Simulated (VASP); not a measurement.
# Hf2S (P6_3/mmc) in VASP: further runs

One crystal, Hf2S, is run at these levels: PBE; tasks: single point.

All numbers are computed with VASP 6.6.1; they aren't measurements. Logs are shortened: lines on timing, memory, paths and dates and some standing lists are left out, and cuts for length are marked.

## (1) The structure

Symmetry: P6_3/mmc, No. 194, hexagonal system. The conventional cell has a = 3.374 Å, b = 3.374 Å, c = 11.717 Å, α = 90.00°, β = 90.00°, γ = 120.00°. Around Hf (site symmetry 3m) lie 3 S at 2.62 Å. S (site symmetry -6m2) is surrounded by 6 Hf at 2.62 Å.

The cell comes from a database or a generator and needn't be the stable form of this composition.

## (2) Single point, PBE

Input file INCAR:

```
SYSTEM = Hf2S
PREC = Accurate
ENCUT = 460
EDIFF = 1E-6
ISMEAR = 0
SIGMA = 0.05
LREAL = .FALSE.
LASPH = .FALSE.
NELM = 100
ALGO = Normal
ISIF = 2
LWAVE = .FALSE.
LCHARG = .FALSE.
GGA = PE
ADDGRID = .FALSE.
```

Input file KPOINTS:

```
Automatic mesh
0
G
  6 6 2
  0 0 0
```

Input file POSCAR:

```
Hf2S
1.0
    3.3742737662      0.0000000000      0.0000000000
   -1.6871368831      2.9222068008      0.0000000000
    0.0000000000      0.0000000000     11.7174070300
Hf S
4 2
Direct
    0.3555060000      0.6688590000      0.1034750000
    0.6573870000      0.3432080000      0.6028070000
    0.3438500000      0.6704770000      0.3966400000
    0.6662110000      0.3415440000      0.9034230000
   -0.0096370000      0.0119550000      0.2488950000
   -0.0151330000     -0.0048440000      0.7528780000
```

Potentials or basis: VASP PAW PBE potentials, release 64 (Hf_pv, S).

The run is started by

```console
> cat potpaw_PBE.64/Hf_pv/POTCAR potpaw_PBE.64/S/POTCAR > POTCAR
> mpirun -np 1 vasp_std > vasp.out
```

OUTCAR:

```text
SYSTEM = Hf2S
   PREC = Accurate
   ENCUT = 460
   EDIFF = 1E-6
   ISMEAR = 0
   LREAL = .FALSE.
   LASPH = .FALSE.
   NELM = 100
   ISIF = 2
   GGA = PE

 Found     40 irreducible k-points:

 Following reciprocal coordinates:
            Coordinates               Weight
  0.000000  0.000000  0.000000      1.000000
  0.166667 -0.000000  0.000000      2.000000
  0.000000  0.166667  0.000000      2.000000
 -0.166667  0.166667  0.000000      2.000000
  0.333333 -0.000000  0.000000      2.000000
  0.000000  0.333333  0.000000      2.000000
   k-points           NKPTS =     40   k-points in BZ     NKDIM =     40   number of bands    NBANDS=     31
   number of dos      NEDOS =    301   number of ions     NIONS =      6
   total plane-waves  NPLWV =  48384
   dimension x,y,z NGX =    24 NGY =   24 NGZ =   84
   dimension x,y,z NGXF=    48 NGYF=   48 NGZF=  168
   ions per type =               4   2
   NGX,Y,Z   is equivalent  to a cutoff of  11.82, 11.82, 11.92 a.u.
   NGXF,Y,Z  is equivalent  to a cutoff of  23.65, 23.65, 23.84 a.u.
 SYSTEM =  Hf2S
   PREC   = accura    normal or accurate (medium, high low for compatibility)
   ISTART =      0    job   : 0-new  1-cont  2-samecut
   ICHARG =      2    charge: 1-file 2-atom 10-const
   ISPIN  =      1    spin polarized calculation?
   LNONCOLLINEAR =      F non collinear calculations
   LSORBIT =      F    spin-orbit coupling
   LASPH  =      F    aspherical Exc in radial PAW
   ENCUT  =  460.0 eV  33.81 Ry    5.81 a.u.   5.90  5.90 20.49*2*pi/ulx,y,z
   NELM   =    100;   NELMIN=  2; NELMDL= -5     # of ELM steps
   EDIFF  = 0.1E-05   stopping-criterion for ELM
   LREAL  =      F    real-space projection
   EDIFFG = 0.1E-04   stopping-criterion for IOM
   NSW    =      0    number of steps for IOM
   IBRION =     -1    ionic relax: 0-MD 1-quasi-New 2-CG
   NFREE  =      0    steps in history (QN), initial steepest desc. (CG)
   ISIF   =      2    stress and relaxation
   ISYM   =      2    0-nonsym 1-usesym 2-fastsym
   POTIM  = 0.5000    time-step for ionic-motion
   TEBEG  =    0.0;   TEEND  =   0.0 temperature during run
   PSTRESS=    0.0 pullay stress
   NELECT =      52.0000    total number of electrons
   NUPDOWN=      -1.0000    fix difference up-down
   EMIN   =  10.00;   EMAX   =-10.00  energy-range for DOS
   EFERMI =   0.00;   METHOD = LEGACY
   ISMEAR =     0;   SIGMA  =   0.05  broadening in eV -4-tet -1-fermi 0-gaus
   EFERMI_NEDOS =   21; number of points for ismear=-14 and -15
   IALGO  =     38    algorithm
   IMIX   =      4    mixing-type and parameters
     AMIX     =   0.40;   BMIX     =  1.00
     AMIX_MAG =   1.60;   BMIX_MAG =  1.00
  volume/ion in A,a.u.               =      19.26       129.95
  Fermi-wavevector in a.u.,A,eV,Ry     =   1.254590  2.370831 21.415503  1.573995
  Thomas-Fermi vector in A             =   2.388387
   LORBIT       =      0    0 simple, 1 ext, 2 COOP (PROOUT), +10 PAW based schemes
   GGA     = PE    functional components
   LHFCALC =     F    Hartree Fock is set to
   AEXX    =    0.0000 exact exchange contribution
   IVDW    =     0    specifies the selected vdW correction
   LEPSILON=     F    determine dielectric tensor
   LRPA    =     F    only Hartree local field effects (RPA)
 non-spin polarized calculation
 Gauss-broadening in eV      SIGMA  =   0.05
  energy-cutoff  :      460.00
  volume of cell :      115.54
 maximum number of plane-waves:      2622
   NGX = 11   NGY = 11   NGZ = 41

 number of electron      52.0000002 magnetization

 Free energy of the ion-electron system (eV)
  ---------------------------------------------------
  ext. energy  EPLUGINS =         0.00000000
  ---------------------------------------------------
  free energy    TOTEN  =       -54.05676328 eV

  energy without entropy =      -54.05312251  energy(sigma->0) =      -54.05494289

 E-fermi :   6.3852     XC(G=0): -11.3845

 val. band max:        6.3664559124   @ k =   0.1667  -0.0000   0.5000
 cond. band min:       6.4003363518   @ k =  -0.1667   0.1667   0.0000
 fundamental gap:      0.0338804394
 Fermi energy:         6.3852490333

 k-point     1 :       0.0000    0.0000    0.0000
  band No.  band energies     occupation
      1     -24.8641      2.00000
      2     -24.7317      2.00000
      3     -24.4486      2.00000
      4     -24.3790      2.00000
      5     -24.3705      2.00000
      6     -24.3133      2.00000
[... 23 lines left out ...]
     30       7.1551      0.00000
     31       7.3910      0.00000

 k-point     2 :       0.1667   -0.0000    0.0000
  band No.  band energies     occupation
      1     -24.8295      2.00000
      2     -24.7063      2.00000
      3     -24.5310      2.00000
      4     -24.4427      2.00000
      5     -24.4039      2.00000
      6     -24.3869      2.00000
[... 23 lines left out ...]
     30       7.5970      0.00000
     31       8.0687      0.00000

 k-point     3 :       0.0000    0.1667    0.0000
  band No.  band energies     occupation
      1     -24.8284      2.00000
      2     -24.7056      2.00000
      3     -24.5353      2.00000
      4     -24.4466      2.00000
      5     -24.4027      2.00000
      6     -24.3848      2.00000
[... 23 lines left out ...]
     30       7.5986      0.00000
     31       8.0946      0.00000

 k-point     4 :      -0.1667    0.1667    0.0000
  band No.  band energies     occupation
      1     -24.8275      2.00000
      2     -24.7049      2.00000
      3     -24.5415      2.00000
      4     -24.4536      2.00000
      5     -24.3989      2.00000
      6     -24.3860      2.00000
[... 23 lines left out ...]
     30       7.6782      0.00000
     31       8.1135      0.00000

 k-point     5 :       0.3333   -0.0000    0.0000
  band No.  band energies     occupation
      1     -24.7769      2.00000
      2     -24.6930      2.00000
      3     -24.6818      2.00000
      4     -24.6210      2.00000
      5     -24.5121      2.00000
      6     -24.4541      2.00000
[... 23 lines left out ...]
     30       8.2560      0.00000
     31       8.6182      0.00000

 k-point     6 :       0.0000    0.3333    0.0000
  band No.  band energies     occupation
      1     -24.7737      2.00000
      2     -24.6984      2.00000
      3     -24.6812      2.00000
      4     -24.6257      2.00000
      5     -24.5092      2.00000
      6     -24.4530      2.00000
[... 23 lines left out ...]
     30       8.2635      0.00000
     31       8.6334      0.00000

 [... further k-points ...]

------------------------ aborting loop because EDIFF is reached ----------------------------------------

  FORCE on cell =-STRESS in cart. coord.  units (eV):
  Direction    XX          YY          ZZ          XY          YZ          ZX
  --------------------------------------------------------------------------------------
  -------------------------------------------------------------------------------------
  Total        0.8669197      1.3966416      1.5180785      0.0936703      0.0662871      0.0591227
  in kB       12.0217213     19.3674644     21.0514510      1.2989423      0.9192150      0.8198649
  external PRESSURE =      17.4802122 kB  Pullay stress =       0.0000000 kB

 VOLUME and BASIS-vectors are now :
 -----------------------------------------------------------------------------
  energy-cutoff  :      460.00
  volume of cell :      115.54
      direct lattice vectors                 reciprocal lattice vectors
     3.374273766  0.000000000  0.000000000     0.296360067  0.171103565  0.000000000
    -1.687136883  2.922206801  0.000000000     0.000000000  0.342207129  0.000000000
     0.000000000  0.000000000 11.717407030     0.000000000  0.000000000  0.085343114

 POSITION                                       TOTAL-FORCE (eV/Angst)
 -----------------------------------------------------------------------------------
      0.07112      1.95454      1.21246        -0.682785      0.089140     -0.216142
      1.63916      1.00292      7.06333         0.154912     -0.188367     -0.120939
      0.02906      1.95927      4.64759        -0.420066      0.089558      0.416292
      1.67175      0.99806     10.58578         0.076466     -0.170558     -0.330014
      3.32159      0.03493      2.91640         0.753774     -0.107180      0.265320
      1.64425      2.90805      8.82178         0.117698      0.287408     -0.014518
 -----------------------------------------------------------------------------------
    total drift:                               -0.000044     -0.000103     -0.000099

  FREE ENERGIE OF THE ION-ELECTRON SYSTEM (eV)
  ---------------------------------------------------
  free  energy   TOTEN  =       -54.0567632788 eV

  energy  without entropy=      -54.0531225073  energy(sigma->0) =      -54.05494289
```

Wall time 48 s (1 thread of Intel Xeon 6975P-C (Granite Rapids), shared host); peak memory 0.25 GiB.

The run converged, but some of its settings lie outside the range that counts as converged, so its numbers aren't taken as properties of the crystal.

What came out:

```
Free energy            : -54.0568 eV
Pressure               : 1.7 GPa
Largest force          : 0.806 eV/Å
Band gap on the k mesh : none (metal or under the smearing width)
```

## (3) Single point, PBE

Input file INCAR:

```
SYSTEM = Hf2S
PREC = Normal
ENCUT = 460
EDIFF = 1E-4
ISMEAR = 0
SIGMA = 0.05
LREAL = Auto
LASPH = .TRUE.
NELM = 100
ALGO = Normal
ISIF = 2
LWAVE = .FALSE.
LCHARG = .FALSE.
GGA = PE
ADDGRID = .FALSE.
```

KPOINTS is that of step 2.

Input file POSCAR:

```
Hf2S
1.0
    3.3742737662      0.0000000000      0.0000000000
   -1.6871368831      2.9222068008      0.0000000000
    0.0000000000      0.0000000000     11.7174070300
Hf S
4 2
Direct
    0.3333333333      0.6666666667      0.1001883600
    0.6666666667      0.3333333333      0.6001883600
    0.3333333333      0.6666666667      0.3998116400
    0.6666666667      0.3333333333      0.8998116400
    0.0000000000      0.0000000000      0.2500000000
    0.0000000000      0.0000000000      0.7500000000
```

Potentials or basis: VASP PAW PBE potentials, release 64 (Hf_pv, S).

The run is started by

```console
> cat potpaw_PBE.64/Hf_pv/POTCAR potpaw_PBE.64/S/POTCAR > POTCAR
> mpirun -np 1 vasp_std > vasp.out
```

OUTCAR:

```text
SYSTEM = Hf2S
   PREC = Normal
   ENCUT = 460
   EDIFF = 1E-4
   ISMEAR = 0
   LREAL = Auto
   LASPH = .TRUE.
   NELM = 100
   ISIF = 2
   GGA = PE

 Found     14 irreducible k-points:

 Following reciprocal coordinates:
            Coordinates               Weight
  0.000000  0.000000  0.000000      1.000000
  0.166667 -0.000000  0.000000      6.000000
  0.333333 -0.000000  0.000000      6.000000
  0.500000 -0.000000  0.000000      3.000000
  0.166667  0.166667  0.000000      6.000000
  0.333333  0.166667  0.000000     12.000000
   k-points           NKPTS =     14   k-points in BZ     NKDIM =     14   number of bands    NBANDS=     31
   number of dos      NEDOS =    301   number of ions     NIONS =      6
   total plane-waves  NPLWV =  20736
   dimension x,y,z NGX =    18 NGY =   18 NGZ =   64
   dimension x,y,z NGXF=    36 NGYF=   36 NGZF=  128
   ions per type =               4   2
   NGX,Y,Z   is equivalent  to a cutoff of   8.87,  8.87,  9.08 a.u.
   NGXF,Y,Z  is equivalent  to a cutoff of  17.74, 17.74, 18.16 a.u.
 SYSTEM =  Hf2S
   PREC   = normal    normal or accurate (medium, high low for compatibility)
   ISTART =      0    job   : 0-new  1-cont  2-samecut
[... 59 lines left out ...]
 cond. band min:       6.3797519198   @ k =   0.1667  -0.0000   0.0000
 fundamental gap:      0.0589460394
 Fermi energy:         6.3673546347

 k-point     1 :       0.0000    0.0000    0.0000
  band No.  band energies     occupation
      1     -24.8622      2.00000
      2     -24.7467      2.00000
      3     -24.4086      2.00000
      4     -24.3347      2.00000
      5     -24.3347      2.00000
      6     -24.3256      2.00000
[... 193 lines left out ...]
     30       8.2989      0.00000
     31       9.2038      0.00000

 [... further k-points ...]

------------------------ aborting loop because EDIFF is reached ----------------------------------------

  FORCE on cell =-STRESS in cart. coord.  units (eV):
  Direction    XX          YY          ZZ          XY          YZ          ZX
  --------------------------------------------------------------------------------------
  -------------------------------------------------------------------------------------
  Total        0.9018696      0.9018696      1.2757366      0.0000000      0.0000000      0.0000000
  in kB       12.5063776     12.5063776     17.6908549      0.0000000      0.0000000      0.0000000
  external PRESSURE =      14.2345367 kB  Pullay stress =       0.0000000 kB

 VOLUME and BASIS-vectors are now :
 -----------------------------------------------------------------------------
  energy-cutoff  :      460.00
  volume of cell :      115.54
      direct lattice vectors                 reciprocal lattice vectors
     3.374273766  0.000000000  0.000000000     0.296360067  0.171103565  0.000000000
    -1.687136883  2.922206801  0.000000000     0.000000000  0.342207129  0.000000000
     0.000000000  0.000000000 11.717407030     0.000000000  0.000000000  0.085343114

 POSITION                                       TOTAL-FORCE (eV/Angst)
 -----------------------------------------------------------------------------------
     -0.00000      1.94814      1.17395        -0.000000      0.000000      0.136196
      1.68714      0.97407      7.03265         0.000000     -0.000000      0.136196
     -0.00000      1.94814      4.68476        -0.000000      0.000000     -0.136196
      1.68714      0.97407     10.54346         0.000000     -0.000000     -0.136196
      0.00000      0.00000      2.92935        -0.000000     -0.000000      0.000000
      0.00000      0.00000      8.78806        -0.000000     -0.000000      0.000000
 -----------------------------------------------------------------------------------
    total drift:                                0.000000      0.000000      0.000000

  FREE ENERGIE OF THE ION-ELECTRON SYSTEM (eV)
  ---------------------------------------------------
  free  energy   TOTEN  =       -54.1420838821 eV

  energy  without entropy=      -54.1374154970  energy(sigma->0) =      -54.13974969
```

It took 12 s on 1 thread of Intel Xeon 6975P-C (Granite Rapids), shared host; peak memory 0.16 GiB.

The run converged, but some of its settings lie outside the range that counts as converged, so its numbers aren't taken as properties of the crystal.

Results:

| Property | Result |
| --- | --- |
| Free energy | -54.1421 eV |
| Pressure | 1.4 GPa |
| Largest force | 0.136 eV/Å |
| Band gap on the k mesh | none (metal or under the smearing width) |

## (4) Single point, PBE

INCAR is that of step 3.

KPOINTS is that of step 3.

Input file POSCAR:

```
Hf2S
1.0
    3.3742737662      0.0000000000      0.0000000000
   -1.6871368831      2.9222068008      0.0000000000
    0.0000000000      0.0000000000     11.7174070300
Hf S
4 2
Direct
    0.3555060000      0.6688590000      0.1034750000
    0.6573870000      0.3432080000      0.6028070000
    0.3438500000      0.6704770000      0.3966400000
    0.6662110000      0.3415440000      0.9034230000
   -0.0096370000      0.0119550000      0.2488950000
   -0.0151330000     -0.0048440000      0.7528780000
```

The run is started by

```console
> cat potpaw_PBE.64/Hf_pv/POTCAR potpaw_PBE.64/S/POTCAR > POTCAR
> mpirun -np 1 vasp_std > vasp.out
```

It took 34 s on 1 thread of Intel Xeon 6975P-C (Granite Rapids), shared host; peak memory 0.2 GiB.

These settings aren't checked as converged: the numbers below hold their error.

What came out:

```
Free energy            : -54.0591 eV
Pressure               : 1.8 GPa
Largest force          : 0.802 eV/Å
Band gap on the k mesh : none (metal or under the smearing width)
```

## (5) The reference run

An earlier run on the cell as given: functional PBEsol; potentials or basis VASP PAW PBE potentials, release 64 (Hf_pv, S); cutoff 520 eV; k mesh 9 × 9 × 3; occupations fermi-dirac, width 0.05 eV; no spin polarisation.

* Pressure: -3.3 GPa
* Largest force: 0.158 eV/Å
* Band gap on the k mesh: none (metal or under the smearing width)
